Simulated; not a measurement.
SrHfO₃ (Pnma): the band gap by level of theory

All numbers come from an electronic-structure code. Calculated for a static, non-magnetic cell.

Structure: SrHfO₃ (Pnma) from a database structure, at its r2SCAN minimum. It is orthorhombic, Pnma (No. 62); a = 5.798 Å, b = 8.164 Å, c = 5.768 Å in the conventional setting, 13.65 Å³ an atom. Around Sr lie 8 O at 2.53–2.89 Å; around Hf lie 6 O at 2.08 Å; around O lie 2 Hf at 2.08 Å and 3 Sr at 2.56–2.89 Å; around O lie 2 Hf at 2.08 Å and 2 Sr at 2.53–2.69 Å.

Relaxed lattice by functional, symmetry kept:

| functional | k mesh | a (Å) | b (Å) | c (Å) | volume (Å³/atom) |
| --- | --- | --- | --- | --- | --- |
| PBE | 4×4×4 | 5.846 | 8.223 | 5.804 | 13.95 |
| r2SCAN | 4×4×4 | 5.798 | 8.164 | 5.768 | 13.65 |

Band edges at fixed r2SCAN geometry:
```
  level  k mesh  gap (eV)      kind  edges  least direct gap (eV)
    PBE   4×4×4      4.23    direct      Γ                   4.23
PBE+SOC   4×4×4      4.12    direct      Γ                   4.12
 r2SCAN   4×4×4      4.78    direct      Γ                   4.78
  HSE06   4×2×4      5.85  indirect  U → Γ                   5.86
   PBE0   4×2×4      6.61    direct      Γ                   6.61
```
PBE: smearing of 0.02 eV; the others have fixed occupations.
Wave cutoffs: 420 eV, 500 eV (r2SCAN).

With HSE06 the valence top lies at U and the conduction bottom at Γ, 5.85 eV higher; the smallest vertical gap, at Γ, is 5.86 eV. Least and direct gap differ so little that the kind isn't settled. Spin-orbit coupling changes the PBE gap by -0.11 eV, to 4.12 eV.

r2SCAN covers 34 % of the step from PBE to HSE06. Spin-orbit coupling moves the least or the direct gap by up to 0.11 eV, so it has to be included where a tenth of an eV counts. Direct and least gap lie within 0.04 eV at some levels, so the kind of gap isn't settled.

r2SCAN (ground state on 4×4×4): ε∞: 4.07 along x and y, 4.10 along z. Born charges, averaged over directions: Sr +2.49, Hf +5.63, O -2.71 e. The program notes that the ground state's band table doesn't vouch for all the bands that the response reads.

Only the levels marked +SOC include spin-orbit coupling.

The meshes of the hybrids are coarse, so their gaps aren't converged to the digits shown.

Cost: 8 timed runs behind this (inputs of 20 atoms) took 6.9 s to 2.9 min of wall time each (median 29 s), on one NVIDIA H100 GPU, with 2 threads of AMD EPYC 7R13 (Zen 3). For example: r2SCAN single point, 6.9 s; PBE band structure, 15 s; r2SCAN relaxation, 25 s; PBE relaxation, 32 s; HSE06 single point, 2.5 min; PBE0 single point, 2.9 min. Each time covers all that its run computed. The hosts were shared, and the program was a development build.
